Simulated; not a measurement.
Input and command of a calculation (plane waves; scalar-relativistic PAW potentials unless the input names others):

```yaml
crystal:
  lattice:
    - [3.4786930029, 0.0, 0.0]
    - [-1.7393465015, 3.0126365125, 0.0]
    - [0.0, 0.0, 6.0479238417]
  atoms:
    - { symbol: Li, position: [0.0, 0.0, 0.5] }
    - { symbol: V, position: [0.0, 0.0, 0.0], spin: 1.84 }
    - { symbol: S, position: [0.3333333333, 0.6666666667, 0.229691091] }
    - { symbol: S, position: [0.6666666667, 0.3333333333, 0.770308909] }
basis:
  ecutwfc: 420
kpoints:
  mp_grid: { grid: [15, 15, 8] }
hamiltonian:
  xc: pbe
scf:
  max_iter: 50
output:
  forces: true
  eigenvalues: true
  stress: true
magnetization:
  spin_polarized: true
```

```bash
dft run input.yaml --threads 1 --pin off --max-ram 2560MiB --backend cpu --events-out ev --progress --plain --runs-dir out
```

What is wrong with this input?

The program refuses it, because of no occupation method (scf.occupations: {"method": "gaussian", "width": 0.1} → not typed). With the sound run's settings it is accepted.

Abridged log:
```
Error: YAML parse error: `scf.occupations.method` is required: fixed only where the cell keeps a band gap throughout the run, explicit beside scf.occupations.values (under evaluate: without them), else a smearing such as fermi_dirac (scf.occupations.width is optional; its entry in the input reference gives the default)
```